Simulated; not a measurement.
# Screening insulators for a gate stack

Plane-wave DFT, PBEsol, scalar-relativistic PAW potentials, cutoff 420 eV, no spin-orbit coupling; no spin polarisation. Relaxed crystals; ε∞, Born charges and zone-centre modes by linear response, the static permittivity ε0 as ε∞ plus the sum over polar modes (harmonic, 0 K, means of the diagonal; stability checked at Γ only), gaps on the k mesh. A strong mode gives over 5 % of ε0 − ε∞.

```csv
crystal,k mesh,gap (eV),ε∞,largest Born charge (e),lowest strong polar mode (cm⁻¹),ε0
Ta₂O₅ (C2/c),6×6×4,3.18,5.66,7.21,194,32.5
BPO₄ (I-4),8×8×8,7.33,2.65,3.74,512,4.9
Al₂O₃ (R-3c),6×6×6,6.03,3.28,2.97,383,10.4
YOF (R-3m),6×6×6,4.96,3.48,3.69,227,13.0
HfO₂ (P2_1/c),6×6×6,3.97,4.95,5.15,227,18.2
BN (F-43m),12×12×12,4.30,4.63,1.90,1047,6.9
```

The lattice part ε0 − ε∞ is a sum over polar modes of terms that go as (mode charge)²/(Mω² V), with M the moving mass and V the cell volume. Mω² is the mode's spring constant, so weak springs, large Born charges and dense packing raise it. It is largest in Ta₂O₅ (C2/c) (26.8), which also has the lowest strong polar mode.

Task: How thick may each film be at an equivalent oxide thickness of 1 nm, and which holds back direct tunnelling best?

Result: A film of permittivity κ = ε0 and thickness t has the capacitance of SiO₂ (κ = 3.9) of thickness t × 3.9/κ, so t = κ/3.9 nm: Ta₂O₅ (C2/c) 8.3 nm, BPO₄ (I-4) 1.3 nm, Al₂O₃ (R-3c) 2.7 nm, YOF (R-3m) 3.3 nm, HfO₂ (P2_1/c) 4.7 nm, BN (F-43m) 1.8 nm. The tunnelling current falls as exp(−2t√(2m*Φ)/ħ), so at fixed capacitance the exponent goes as κ√(m*Φ). Band offsets and tunnelling masses weren't computed; with a barrier in proportion to the gap and equal masses the measure is κ√E_g: Ta₂O₅ (C2/c) 58, HfO₂ (P2_1/c) 36, YOF (R-3m) 29, Al₂O₃ (R-3c) 26, BN (F-43m) 14, BPO₄ (I-4) 13. By it Ta₂O₅ (C2/c) leads, with the highest κ too. A real choice also needs offsets of over 1 eV to both bands of the channel, stability against it, and few traps; Kohn–Sham gaps are too small and ε∞ somewhat too large, and films are often amorphous or of another phase. Values over 25 (Ta₂O₅ (C2/c)) rest on soft modes, whose harmonic frequency hangs on volume and functional, and can be off by tens of per cent or more; films over some 5 nm leak through traps and over the barrier rather than by direct tunnelling, and let the drain field fringe into a short channel.

Cost: about 180 core-minutes for the runs cited, on Intel Xeon Processor @ 2.50GHz (Skylake/Cascade Lake), Arm Neoverse V2, Intel Xeon Platinum 8488C (Sapphire Rapids) and other processors (shared hosts).